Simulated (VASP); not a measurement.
A calculation with VASP 6.6.1 of Te2Ru (ASE script, structure from a POSCAR):

run.py

```python
from ase.calculators.vasp import Vasp
from ase.dft.bandgap import bandgap
from ase.io import read

atoms = read('POSCAR')
calc = Vasp(
    directory='calc',
    xc='pbe',
    pp='PBE',
    setups='gw',
    prec='Accurate',
    encut=550,
    ediff=1e-07,
    ismear=0,
    sigma=0.05,
    lreal=False,
    lasph=True,
    nelm=60,
    algo='Fast',
    isif=2,
    lwave=False,
    lcharg=False,
    kpts=[5, 4, 7],
    gamma=True,
    nbands=37,
)
atoms.calc = calc

print('energy (eV):', atoms.get_potential_energy())
print('free energy (eV):', atoms.get_potential_energy(force_consistent=True))
print('forces (eV/A):')
print(atoms.get_forces())
print('stress (eV/A^3, Voigt):', atoms.get_stress())
print('Fermi level (eV):', calc.get_fermi_level())
gap, top, bottom = bandgap(calc)
print('band gap (eV):', gap, 'from (spin, k, band)', top, 'to', bottom)
```

POSCAR

```
Te2Ru
1.0
    5.2915000000      0.0000000000      0.0000000000
    0.0000000000      6.4043000000      0.0000000000
    0.0000000000      0.0000000000      4.0118000000
Te Ru
4 2
Direct
    0.2819000000      0.8676000000      0.5000000000
    0.7181000000      0.1324000000      0.5000000000
    0.7819000000      0.6324000000      0.0000000000
    0.2181000000      0.3676000000      0.0000000000
    0.5000000000      0.5000000000      0.5000000000
    0.0000000000      0.0000000000      0.0000000000
```

Potentials or basis: VASP PAW PBE potentials, release 64 (Te_GW, Ru_sv_GW).

The run is started by

```console
$ python run.py
```

Q: Write the same calculation in another form: native input, structure from a POSCAR.

A: As run:

The input INCAR:

```
ALGO = Normal
EDIFF = 1E-6
ENCUT = 550
GGA = PE
ISIF = 2
ISMEAR = 0
LASPH = T
LCHARG = T
LELF = T
LREAL = F
LVHAR = T
LWAVE = F
NBANDS = 37
NELM = 100
PREC = Accurate
SIGMA = 0.05
```

The input KPOINTS:

```
k-points
0
Gamma
  5 4 7
```

Contents of POSCAR:

```
Te2Ru
1.0
    5.2915000000      0.0000000000      0.0000000000
    0.0000000000      6.4043000000      0.0000000000
    0.0000000000      0.0000000000      4.0118000000
Te Ru
4 2
Cartesian
    1.4916738500      5.5563706800      2.0059000000
    3.7998261500      0.8479293200      2.0059000000
    4.1374238500      4.0500793200      0.0000000000
    1.1540761500      2.3542206800      0.0000000000
    2.6457500000      3.2021500000      2.0059000000
    0.0000000000      0.0000000000      0.0000000000
```

Potentials or basis: VASP PAW PBE potentials, release 64 (Te_GW, Ru_sv_GW).

Command:

```console
$ cat potpaw_PBE.64/Te_GW/POTCAR potpaw_PBE.64/Ru_sv_GW/POTCAR > POTCAR
$ mpirun -np 1 vasp_std > vasp.out
```

Both were run:

|  | ASE script, structure from a POSCAR | native input, structure from a POSCAR |
| --- | --- | --- |
| Pressure | 3.1 GPa | 3.1 GPa |
| Largest force | 0.190 eV/Å | 0.190 eV/Å |
| Band gap on the k mesh | 0.38 eV, indirect (least direct gap 1.14 eV) | 0.38 eV, indirect (least direct gap 1.14 eV) |

Keys that steer only the numerical path or the files written may differ.

Caveat: spin-orbit coupling is left out, which moves the levels of the heavy elements; an odd mesh through Γ misses points on the zone boundary, where band edges often lie.

Of two timed runs behind this (PBE single point; inputs of 6 atoms), the shorter took 2.8 min of wall time and the longer 5.2 min, on one MPI rank of Intel Xeon 6975P-C (Granite Rapids). The hosts were shared with other jobs, which can slow a run.
